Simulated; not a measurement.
# ZnSe: a line through an energy map

One line of a two-coordinate grid on ZnSe (P4/nmm, No. 129; 4 atoms in the cell): strain +e along z and -e/2 along x and y is varied, at amplitude of mode 8 (151 cm⁻¹) = −0.104 Å.

Method: DFT PBEsol, scalar-relativistic, plane waves, PAW.

6 further runs of the same task are left out: 6 set aside as unsound or not needed.

## (1) The system as given

The structure is tetragonal, space group P4/nmm (No. 129). Conventional cell: a = 4.026 Å, b = 4.026 Å, c = 5.529 Å, α = 90.00°, β = 90.00°, γ = 90.00°. Zn (site symmetry -4m2) has 4 Se at 2.50 Å and 4 Zn at 2.85 Å as nearest neighbours. Around Se (site symmetry 4mm) lie 4 Zn at 2.50 Å.

Structure file:

```cif
data_structure
_symmetry_space_group_name_H-M 'P 1'
_symmetry_Int_Tables_number 1
_cell_length_a 4.0259
_cell_length_b 4.0259
_cell_length_c 5.5294
_cell_angle_alpha 90.000
_cell_angle_beta 90.000
_cell_angle_gamma 90.000
_cell_volume 89.62
loop_
_atom_site_label
_atom_site_type_symbol
_atom_site_fract_x
_atom_site_fract_y
_atom_site_fract_z
_atom_site_occupancy
Zn1 Zn 0.00000 0.00000 0.00000 1
Zn2 Zn 0.50000 0.50000 0.00000 1
Se1 Se 0.00000 0.50000 0.26814 1
Se2 Se 0.50000 0.00000 0.73186 1
```

It goes back to an entry of the Materials Project, which need not be the stable form.

It is the result of an earlier relaxation at this level (volume 22.41 Å³/atom; gap on the mesh: 1.72 eV).

## (2) What is varied

The energy is mapped over a normal mode and a strain (zone-centre modes of the cell shown) (x along [1 0 0], y along [0 1 0], z along [0 0 1] of the conventional cell).

First coordinate, amplitude of mode 8 (151 cm⁻¹), largest displacement in the unstrained cell: 11 values from −0.173 Å. Second coordinate, strain +e along z and -e/2 along x and y: 7 values from −7.00 %.

Nothing else is relaxed (the pattern is fixed in fractional coordinates). Energies count from the relaxed high-symmetry cell. Points are written as (first, second).

The modes come from a phonon run on the reference cell, made beforehand.

The patterns, per unit of each coordinate (Å):

| atom | x1 | y1 | z1 |
| --- | --- | --- | --- |
| Zn1 | 0.000 | 1.000 | 0.000 |
| Zn2 | 0.000 | 1.000 | 0.000 |
| Se3 | 0.000 | -0.828 | 0.000 |
| Se4 | 0.000 | -0.828 | 0.000 |

## (3) Point (−0.104 Å, −7.00 %)

The input, input.yaml:

```yaml
crystal:
  lattice:
    - [4.1668575161, 0.0, 0.0]
    - [0.0, 4.1668575161, 0.0]
    - [0.0, 0.0, 5.1423464226]
  atoms:
    - { symbol: Zn, position: [0.0, -0.0257827391, 0.0] }
    - { symbol: Zn, position: [0.5, 0.4742172609, 0.0] }
    - { symbol: Se, position: [0.0, 0.5213455, 0.2681449472] }
    - { symbol: Se, position: [0.5, 0.0213455, 0.7318550528] }
basis:
  ecutwfc: 520.0
kpoints:
  mp_grid: { grid: [8, 8, 6] }
hamiltonian:
  xc: pbesol
scf:
  occupations: { method: gaussian, width: 0.05 }
output:
  forces: true
  stress: true
  eigenvalues: true
```

Started as:

```bash
> dft run input.yaml --threads 2 --pin off --max-ram 4096MiB --backend cpu --events-out ev --progress --plain --runs-dir out
```

The program printed, shortened:

```text
Warning: RAYON_NUM_THREADS=2 ignored (pool sized by the plan → 2); use --threads N
[...]
Pseudopotentials: kind: paw
Pseudopotential: Zn, paw, valence charge 12, recommended cutoff 420 eV (normal), Zn.paw
Pseudopotential: Se, paw, valence charge 16, recommended cutoff 420 eV (normal), Se.paw
Functional definition: PBEsol
[...]
Crystal: 4 atoms, lattice volume = 89.285 Å³
Basis set: ecut = 520 eV, 2403 PW (Γ), exchange–correlation on 64×64×80 points (8 copies of the dense FFT grid, shifted against one another)
Bands: 34, of which v1, the nominal top of the filled ones, is band 28 counted from 1 (27 counted from 0)
Symmetry: 4 space group operations
Space group: Pmn21 (ITA 31), of the structure as read, at distance tolerance 4.5e-5 Å
k-points: 100 of 384 (time reversal used)
[...]
SCF iter   1: F=—  HF=-17412.080398 eV  |F-HF|=—  |Δ(HF+E_count)|=         —  Δρ=2.51e-3  dr2=5.99e-3  ethr=1.77e-3  ⟨swp⟩=6.3  Hψ=14883  notcnv=0
[...]
SCF iter   7: F=-17412.078017 eV  HF=-17412.078017 eV  |F-HF|=1.80e-8  |Δ(HF+E_count)|=   8.39e-7  Δρ=5.78e-6  dr2=2.89e-8  ethr=1.79e-10  ⟨swp⟩=7.4  Hψ=15041  notcnv=0
[...]
SCF converged after 7 iterations
Free energy (F): -17412.078017 eV
[...]
E sigma→0 (E₀):  -17412.078017 eV
Fermi energy:    7.565534 eV
[...]
--- Forces (eV/Å), atoms counted from 1 ---
  atom   1  Zn     0.00000000     0.67828764    -0.33185656
  atom   2  Zn     0.00000000     0.67828764     0.33185656
  atom   3  Se     0.00000000    -0.67827902     0.53347919
  atom   4  Se     0.00000000    -0.67827902    -0.53347919
[...]
--- Stress (GPa, compression-positive) ---
       -1.705322       0.000000       0.000000
        0.000000       1.353892       0.000000
        0.000000       0.000000       2.566967
  P = ⅓ Tr σ = 0.7385 GPa (7.385 kbar)
--- Band table (eV; the first three rows and the last of 100) ---
[...]
```

Run time: 7.8 s. Hardware: 2 threads of Intel Xeon 6975P-C (Granite Rapids), shared host; peak memory 0.63 GiB.

On the map this point reads 183 meV.

## (4) The run at (−0.104 Å, −4.67 %)

input.yaml, as its differences from that of step 3:

```diff
@@ -2,5 +2,5 @@
   lattice:
-    - [4.1668575161, 0.0, 0.0]
-    - [0.0, 4.1668575161, 0.0]
-    - [0.0, 0.0, 5.1423464226]
+    - [4.1199552068, 0.0, 0.0]
+    - [0.0, 4.1199552068, 0.0]
+    - [0.0, 0.0, 5.2711815534]
   atoms:
```

Started as:

```bash
> dft run input.yaml --threads 2 --pin off --max-ram 4096MiB --backend cpu --events-out ev --progress --plain --runs-dir out
```

The program printed, shortened:

```text
Warning: RAYON_NUM_THREADS=2 ignored (pool sized by the plan → 2); use --threads N
[...]
Pseudopotentials: kind: paw
Pseudopotential: Zn, paw, valence charge 12, recommended cutoff 420 eV (normal), Zn.paw
Pseudopotential: Se, paw, valence charge 16, recommended cutoff 420 eV (normal), Se.paw
Functional definition: PBEsol
[...]
Crystal: 4 atoms, lattice volume = 89.473 Å³
Basis set: ecut = 520 eV, 2411 PW (Γ), exchange–correlation on 64×64×80 points (8 copies of the dense FFT grid, shifted against one another)
Bands: 34, of which v1, the nominal top of the filled ones, is band 28 counted from 1 (27 counted from 0)
Symmetry: 4 space group operations
Space group: Pmn21 (ITA 31), of the structure as read, at distance tolerance 4.5e-5 Å
k-points: 100 of 384 (time reversal used)
[...]
SCF iter   1: F=—  HF=-17412.114406 eV  |F-HF|=—  |Δ(HF+E_count)|=         —  Δρ=2.57e-3  dr2=6.14e-3  ethr=1.77e-3  ⟨swp⟩=6.2  Hψ=14746  notcnv=0
[...]
SCF iter   7: F=-17412.111927 eV  HF=-17412.111927 eV  |F-HF|=2.25e-8  |Δ(HF+E_count)|=   9.71e-7  Δρ=5.71e-6  dr2=2.89e-8  ethr=1.79e-10  ⟨swp⟩=7.7  Hψ=15008  notcnv=0
[...]
SCF converged after 7 iterations
Free energy (F): -17412.111927 eV
[...]
E sigma→0 (E₀):  -17412.111927 eV
Fermi energy:    7.611311 eV
[...]
--- Forces (eV/Å), atoms counted from 1 ---
  atom   1  Zn     0.00000000     0.66408021    -0.32489178
  atom   2  Zn     0.00000000     0.66408021     0.32489178
  atom   3  Se     0.00000000    -0.66407239     0.44430733
  atom   4  Se     0.00000000    -0.66407239    -0.44430733
[...]
--- Stress (GPa, compression-positive) ---
       -1.332785       0.000000       0.000000
        0.000000       1.486647       0.000000
        0.000000       0.000000       2.226272
  P = ⅓ Tr σ = 0.7934 GPa (7.934 kbar)
--- Band table (eV; the first three rows and the last of 100) ---
[...]
```

Run time: 7.8 s. Hardware: 2 threads of Intel Xeon 6975P-C (Granite Rapids), shared host; peak memory 0.62 GiB.

On the map this point reads 150 meV.

## (5) Point (−0.104 Å, −2.33 %)

input.yaml, as its differences from that of step 4:

```diff
@@ -2,5 +2,5 @@
   lattice:
-    - [4.1199552068, 0.0, 0.0]
-    - [0.0, 4.1199552068, 0.0]
-    - [0.0, 0.0, 5.2711815534]
+    - [4.0728516001, 0.0, 0.0]
+    - [0.0, 4.0728516001, 0.0]
+    - [0.0, 0.0, 5.4005696247]
   atoms:
```

Started as:

```bash
> dft run input.yaml --threads 2 --pin off --max-ram 4096MiB --backend cpu --events-out ev --progress --plain --runs-dir out
```

The program printed, shortened:

```text
[...]
SCF converged after 7 iterations
Free energy (F): -17412.136139 eV
[...]
E sigma→0 (E₀):  -17412.136139 eV
Fermi energy:    7.672597 eV
[...]
--- Forces (eV/Å), atoms counted from 1 ---
  atom   1  Zn     0.00000000     0.64654759    -0.31644596
  atom   2  Zn     0.00000000     0.64654759     0.31644596
  atom   3  Se     0.00000000    -0.64654029     0.33647850
  atom   4  Se     0.00000000    -0.64654029    -0.33647850
[...]
--- Stress (GPa, compression-positive) ---
       -0.903765       0.000000       0.000000
        0.000000       1.682365       0.000000
        0.000000       0.000000       1.754480
  P = ⅓ Tr σ = 0.8444 GPa (8.444 kbar)
--- Band table (eV; the first three rows and the last of 100) ---
[...]
```

Run time: 8 s. Hardware: 2 threads of Intel Xeon 6975P-C (Granite Rapids), shared host; peak memory 0.63 GiB.

Energy on the map's scale: 125 meV.

## (6) The run at (−0.104 Å, 0.00 %)

input.yaml, as its differences from that of step 5:

```diff
@@ -2,5 +2,5 @@
   lattice:
-    - [4.0728516001, 0.0, 0.0]
-    - [0.0, 4.0728516001, 0.0]
-    - [0.0, 0.0, 5.4005696247]
+    - [4.0259492909, 0.0, 0.0]
+    - [0.0, 4.0259492909, 0.0]
+    - [0.0, 0.0, 5.5294047555]
   atoms:
```

Started as:

```bash
> dft run input.yaml --threads 2 --pin off --max-ram 4096MiB --backend cpu --events-out ev --progress --plain --runs-dir out
```

The program printed, shortened:

```text
[...]
SCF converged after 7 iterations
Free energy (F): -17412.147986 eV
[...]
E sigma→0 (E₀):  -17412.147986 eV
Fermi energy:    7.746493 eV
[...]
--- Forces (eV/Å), atoms counted from 1 ---
  atom   1  Zn     0.00000000     0.62615364    -0.30667503
  atom   2  Zn     0.00000000     0.62615364     0.30667503
  atom   3  Se     0.00000000    -0.62614774     0.21160936
  atom   4  Se     0.00000000    -0.62614774    -0.21160936
[...]
--- Stress (GPa, compression-positive) ---
       -0.408393       0.000000       0.000000
        0.000000       1.954745       0.000000
        0.000000       0.000000       1.147045
  P = ⅓ Tr σ = 0.8978 GPa (8.978 kbar)
--- Band table (eV; the first three rows and the last of 100) ---
[...]
```

Wall time 8.2 s (2 threads of Intel Xeon 6975P-C (Granite Rapids), shared host); peak memory 0.62 GiB.

Energy on the map's scale: 114 meV.

## (7) The run at (−0.104 Å, 2.33 %)

input.yaml, as its differences from that of step 6:

```diff
@@ -2,5 +2,5 @@
   lattice:
-    - [4.0259492909, 0.0, 0.0]
-    - [0.0, 4.0259492909, 0.0]
-    - [0.0, 0.0, 5.5294047555]
+    - [3.9790469817, 0.0, 0.0]
+    - [0.0, 3.9790469817, 0.0]
+    - [0.0, 0.0, 5.6582398863]
   atoms:
```

Started as:

```bash
> dft run input.yaml --threads 2 --pin off --max-ram 4096MiB --backend cpu --events-out ev --progress --plain --runs-dir out
```

The program printed, shortened:

```text
Warning: RAYON_NUM_THREADS=2 ignored (pool sized by the plan → 2); use --threads N
[...]
Pseudopotentials: kind: paw
Pseudopotential: Zn, paw, valence charge 12, recommended cutoff 420 eV (normal), Zn.paw
Pseudopotential: Se, paw, valence charge 16, recommended cutoff 420 eV (normal), Se.paw
Functional definition: PBEsol
[...]
Crystal: 4 atoms, lattice volume = 89.586 Å³
Basis set: ecut = 520 eV, 2445 PW (Γ), exchange–correlation on 60×60×90 points (8 copies of the dense FFT grid, shifted against one another)
Bands: 34, of which v1, the nominal top of the filled ones, is band 28 counted from 1 (27 counted from 0)
Symmetry: 4 space group operations
Space group: Pmn21 (ITA 31), of the structure as read, at distance tolerance 4.5e-5 Å
k-points: 100 of 384 (time reversal used)
[...]
SCF iter   1: F=—  HF=-17412.147700 eV  |F-HF|=—  |Δ(HF+E_count)|=         —  Δρ=2.82e-3  dr2=6.58e-3  ethr=1.77e-3  ⟨swp⟩=6.3  Hψ=14844  notcnv=0
[...]
SCF iter   7: F=-17412.145001 eV  HF=-17412.145001 eV  |F-HF|=3.76e-8  |Δ(HF+E_count)|=   1.36e-6  Δρ=5.04e-6  dr2=2.61e-8  ethr=1.79e-10  ⟨swp⟩=5.9  Hψ=15827  notcnv=0
[...]
SCF converged after 7 iterations
Free energy (F): -17412.145001 eV
[...]
E sigma→0 (E₀):  -17412.145001 eV
Fermi energy:    7.766614 eV
[...]
--- Forces (eV/Å), atoms counted from 1 ---
  atom   1  Zn     0.00000000     0.60322020    -0.29567140
  atom   2  Zn     0.00000000     0.60322020     0.29567140
  atom   3  Se     0.00000000    -0.60321589     0.07052791
  atom   4  Se     0.00000000    -0.60321589    -0.07052791
[...]
--- Stress (GPa, compression-positive) ---
        0.167506       0.000000       0.000000
        0.000000       2.318386       0.000000
        0.000000       0.000000       0.399733
  P = ⅓ Tr σ = 0.9619 GPa (9.619 kbar)
--- Band table (eV; the first three rows and the last of 100) ---
[...]
```

Wall time 7.9 s (2 threads of Intel Xeon 6975P-C (Granite Rapids), shared host); peak memory 0.62 GiB.

That is 117 meV from the zero.

## (8) The run at (−0.104 Å, 4.67 %)

input.yaml, as its differences from that of step 7:

```diff
@@ -2,5 +2,5 @@
   lattice:
-    - [3.9790469817, 0.0, 0.0]
-    - [0.0, 3.9790469817, 0.0]
-    - [0.0, 0.0, 5.6582398863]
+    - [3.931943375, 0.0, 0.0]
+    - [0.0, 3.931943375, 0.0]
+    - [0.0, 0.0, 5.7876279576]
   atoms:
@@ -22 +22,5 @@
   eigenvalues: true
+  write_density: true
+  write_potential: true
+  elf: true
+  volumetric_format: npy
```

Started as:

```bash
> dft run input.yaml --threads 2 --pin off --max-ram 4096MiB --backend cpu --events-out ev --progress --plain --runs-dir out
```

The program printed, shortened:

```text
[...]
SCF converged after 7 iterations
Free energy (F): -17412.124372 eV
[...]
E sigma→0 (E₀):  -17412.124372 eV
Fermi energy:    7.794788 eV
[...]
--- Forces (eV/Å), atoms counted from 1 ---
  atom   1  Zn     0.00000000     0.57806982    -0.28353264
  atom   2  Zn    -0.00000000     0.57806982     0.28353264
  atom   3  Se    -0.00000000    -0.57806672    -0.08577360
  atom   4  Se    -0.00000000    -0.57806672     0.08577360
[...]
--- Stress (GPa, compression-positive) ---
        0.838583       0.000000      -0.000000
        0.000000       2.788096       0.000000
       -0.000000       0.000000      -0.489536
  P = ⅓ Tr σ = 1.0457 GPa (10.457 kbar)
--- Band table (eV; the first three rows and the last of 100) ---
[...]
```

Run time: 10 s. Hardware: 2 threads of Intel Xeon 6975P-C (Granite Rapids), shared host; peak memory 0.61 GiB.

Density in a lattice plane of the grid's cell (edges 3.93 and 5.79 Å, at 0.000 of the third edge), which holds Zn and Se.

Ten even steps from '0' (0.01 e/Å³) to '9' (40.97 e/Å³):
```
4100000000000013
0000000000000000
0000000000000000
0000000000000000
0000000000000000
0000000000000000
0000000000000000
0000000000000000
0000000000000000
0000000000000000
0000000000000000
0000000000000000
0000000011000000
0000000376200000
0000000387200000
0000000122100000
0000000000000000
0000000000000000
4100000000000013
9300000000000028
```
Columns run along the first of these edges and rows up along the second, over one cell in 16 and 20 even steps from the bottom left corner. Atoms in the plane (fractional): Zn at (0.97, 0.00), Se at (0.52, 0.27).

ELF in the same plane.

Ten even steps from '0' (0.00) to '9' (0.85):
```
0012111112222100
0122111001112210
2221110000011222
1111100000001111
1111000000000111
1000000000000001
0000000000000000
0000000011000000
0000012454310000
0000247888864100
0002589999998520
0015899999999741
0026899877999852
1137898523689862
1136897412589863
2235888634688742
2123688777887422
0112367777764210
0011245555542100
0001123333322100
```
Columns run along the first of these edges and rows up along the second, over one cell in 16 and 20 even steps from the bottom left corner. Atoms in the plane (fractional): Zn at (0.97, 0.00), Se at (0.52, 0.27).

Both are smooth fields of the valence electrons: close to the nuclei they are not physical.

Outside the cores ELF peaks at 0.87 beside Se, off the lines to its neighbours, 0.9 Å from Se.

Energy on the map's scale: 137 meV.

## (9) Grid point (−0.104 Å, 7.00 %)

input.yaml, as its differences from that of step 8:

```diff
@@ -2,5 +2,5 @@
   lattice:
-    - [3.931943375, 0.0, 0.0]
-    - [0.0, 3.931943375, 0.0]
-    - [0.0, 0.0, 5.7876279576]
+    - [3.8850410657, 0.0, 0.0]
+    - [0.0, 3.8850410657, 0.0]
+    - [0.0, 0.0, 5.9164630884]
   atoms:
```

Started as:

```bash
> dft run input.yaml --threads 2 --pin off --max-ram 4096MiB --backend cpu --events-out ev --progress --plain --runs-dir out
```

The program printed, shortened:

```text
Warning: RAYON_NUM_THREADS=2 ignored (pool sized by the plan → 2); use --threads N
[...]
Pseudopotentials: kind: paw
Pseudopotential: Zn, paw, valence charge 12, recommended cutoff 420 eV (normal), Zn.paw
Pseudopotential: Se, paw, valence charge 16, recommended cutoff 420 eV (normal), Se.paw
Functional definition: PBEsol
[...]
Crystal: 4 atoms, lattice volume = 89.300 Å³
Basis set: ecut = 520 eV, 2399 PW (Γ), exchange–correlation on 60×60×90 points (8 copies of the dense FFT grid, shifted against one another)
Bands: 34, of which v1, the nominal top of the filled ones, is band 28 counted from 1 (27 counted from 0)
Symmetry: 4 space group operations
Space group: Pmn21 (ITA 31), of the structure as read, at distance tolerance 4.5e-5 Å
k-points: 100 of 384 (time reversal used)
[...]
SCF iter   1: F=—  HF=-17412.086294 eV  |F-HF|=—  |Δ(HF+E_count)|=         —  Δρ=2.98e-3  dr2=6.86e-3  ethr=1.77e-3  ⟨swp⟩=6.2  Hψ=14791  notcnv=0
[...]
SCF iter   8: F=-17412.083561 eV  HF=-17412.083561 eV  |F-HF|=1.87e-8  |Δ(HF+E_count)|=   2.14e-7  Δρ=3.01e-6  dr2=1.43e-8  ethr=1.79e-10  ⟨swp⟩=12.4  Hψ=25193  notcnv=0
[...]
SCF converged after 8 iterations
Free energy (F): -17412.083561 eV
[...]
E sigma→0 (E₀):  -17412.083561 eV
Fermi energy:    7.830644 eV
[...]
--- Forces (eV/Å), atoms counted from 1 ---
  atom   1  Zn     0.00000000     0.55138068    -0.27053657
  atom   2  Zn     0.00000000     0.55138068     0.27053657
  atom   3  Se     0.00000000    -0.55138053    -0.25397556
  atom   4  Se     0.00000000    -0.55138053     0.25397556
[...]
--- Stress (GPa, compression-positive) ---
        1.610540       0.000000       0.000000
        0.000000       3.371883       0.000000
        0.000000       0.000000      -1.507875
  P = ⅓ Tr σ = 1.1582 GPa (11.582 kbar)
--- Band table (eV; the first three rows and the last of 100) ---
[...]
```

Wall time 11 s (2 threads of Intel Xeon 6975P-C (Granite Rapids), shared host); peak memory 0.62 GiB.

Density in a lattice plane of the grid's cell (edges 3.89 and 5.92 Å, at 0.000 of the third edge), which holds Zn and Se.

Values in e/Å³, 12 rows by 8 columns:
```
 5.18  0.90  0.16  0.07  0.06  0.09  0.30  2.12
 0.33  0.19  0.08  0.04  0.03  0.04  0.10  0.24
 0.10  0.08  0.04  0.02  0.01  0.02  0.04  0.08
 0.04  0.04  0.03  0.01  0.01  0.01  0.02  0.04
 0.03  0.02  0.02  0.03  0.03  0.03  0.02  0.02
 0.02  0.02  0.04  0.10  0.15  0.12  0.06  0.03
 0.03  0.04  0.15  0.45  0.82  0.60  0.23  0.07
 0.04  0.09  0.35  2.03 11.77  4.41  0.57  0.14
 0.10  0.15  0.46  4.08 35.66 10.97  0.75  0.23
 0.33  0.24  0.38  0.95  2.88  1.52  0.60  0.37
 5.18  0.92  0.29  0.34  0.43  0.43  0.49  2.12
41.06  2.85  0.23  0.14  0.12  0.19  0.56 11.69
```
Columns run along the first of these edges and rows up along the second, over one cell in 8 and 12 even steps from the bottom left corner. Atoms in the plane (fractional): Zn at (0.97, 0.00), Se at (0.52, 0.27).

ELF in the same plane.

Ten even steps from ' ' (0.00) to '@' (0.86):
```
    ..::............::::::..    
  ..::::......    ......::::..  
..::::......          ....::::::
..........              ........
........                  ......
..                              
                                
                                
            ::--====--..        
        ..==**%%%%%%%%**--..    
      ::++%%@@@@@@@@@@@@##==::  
    ..++%%@@@@@@@@@@@@@@@@##==..
    ::**%%@@@@%%####%%@@@@%%++::
....--##%%@@%%++::--**%%@@%%**::
....--##%%@@##==..::++%%@@%%**--
::::--**%%%%%%**--==**%%%%##==::
::..::--**%%%%##**##%%%%##==::::
  ....::--**####**####**==::..  
    ....::--++++++++++--::..    
      ....::::--------::::..    
```
Columns run along the first of these edges and rows up along the second, over one cell in 16 and 20 even steps from the bottom left corner. Atoms in the plane (fractional): Zn at (0.97, 0.00), Se at (0.52, 0.27).

Both are smooth fields of the valence electrons: close to the nuclei they are not physical.

Maxima of ELF outside the ion cores: 0.86 beside Se, off the lines to its neighbours, 1.0 Å from Se.

That is 178 meV from the zero.

## (10) The line in numbers

| strain +e along z and -e/2 along x and y (%) | step | energy (meV) | slope (meV per %) | pressure (GPa) | band gap on the k-mesh (eV) | largest force on an atom (eV/Å) |
| --- | --- | --- | --- | --- | --- | --- |
| −7.00 | 3 | 183 | −16.3 | 0.74 | 1.08 | 0.86 |
| −4.67 | 4 | 150 | −12.6 | 0.79 | 1.33 | 0.80 |
| −2.33 | 5 | 125 | −7.9 | 0.84 | 1.59 | 0.73 |
| 0.00 | 6 | 114 | −2.1 | 0.90 | 1.70 | 0.70 |
| 2.33 | 7 | 117 | 4.8 | 0.96 | 1.67 | 0.67 |
| 4.67 | 8 | 137 | 13.0 | 1.05 | 1.63 | 0.64 |
| 7.00 | 9 | 178 | 22.2 | 1.16 | 1.57 | 0.61 |

Energies count from the relaxed high-symmetry cell. Slopes come from the forces (and the stress, where the cell changes), not from differences of energies.

**Reading.** The lowest point of the line is at 0.00 %, 114 meV from the zero. Energies and slopes round the minimum, fitted together, put the minimum at 0.746 %, with a curvature of about 2.9 meV per %². The highest point computed, at −7.00 %, lies 70 meV above the lowest. This is one cut through a surface in two coordinates; the map's lowest point lies off it. With the other coordinates free, the energies away from the reference would be the same or lower.

The gaps are Kohn-Sham values of a semilocal functional, not quasiparticle or optical gaps. Such gaps usually fall short of the measured ones.
